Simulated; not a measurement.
**MgSi under changes of volume**

One of the cells (17.707 Å³/atom); the others are scaled copies at fixed shape and fractional positions:

```
Si Mg
1.0
     5.33040   -1.48281    0.00000
     5.33040    1.48281    0.00000
    -1.65271    0.00000    4.48063
Si Mg
2 2
Direct
  0.34752 0.34752 0.15837
  0.65248 0.65248 0.84163
  0.10579 0.10579 0.31405
  0.89421 0.89421 0.68595
```

The cell comes from a database or a generator and needn't be the stable form of this composition.

```yaml
Program: an electronic-structure code
Functional: r2SCAN
Potentials_or_basis: built-in PAW
Cutoff: "500 eV (not typed: the program's choice for these potentials)"
k_mesh: 9 × 9 × 6
Occupations: fermi-dirac, width 0.05 eV
Spin: no spin polarisation
```

| volume (Å³/atom) | energy over the lowest point (meV/atom) | pressure (GPa) | largest force (eV/Å) |
| --- | --- | --- | --- |
| 16.645 | 9.71 | 3.9 | 0.093 |
| 16.999 | 3.06 | 2.2 | 0.137 |
| 17.353 | 0.00 | 0.6 | 0.178 |
| 17.707 | 0.16 | -0.7 | 0.216 |
| 18.062 | 3.23 | -2.0 | 0.251 |
| 18.416 | 8.90 | -3.1 | 0.283 |
| 18.770 | ? | ? | ? |

**Question.** What does the run at 18.770 Å³/atom give?

**Answer.** Energy over the lowest point 16.94 meV/atom; pressure -4.1 GPa; largest force 0.312 eV/Å.

Worked out: A Birch-Murnaghan fit of order 3 (a polynomial in V^(-2/3)) to the other rows has its minimum at 17.51 Å³/atom with B0 = V·E''(V) = 69 GPa and B' = 4.3 at fixed shape and positions, which overstates the stiffness. It gives 16.91 meV/atom at 18.770 Å³/atom, against the run's 16.94, and -dE/dV = -4.1 GPa, against -4.1.

Energies are extrapolated to zero smearing.

Caveats: the PAW data sets come from PBE, with cores solved anew for the run's functional, which leaves a small shift of forces and pressure.

Time and hardware: 7 timed runs behind this (r2SCAN single point; inputs of 4 atoms) needed 9.2 to 12 s of wall time each (median 9.6 s), on 2 threads of Arm Neoverse V2. Launch command: `dft run input.yaml --threads 2 --pin off --max-ram 5632MiB --backend cpu --events-out ev --progress --plain --runs-dir out`. The hosts were shared, and the program was a development build.
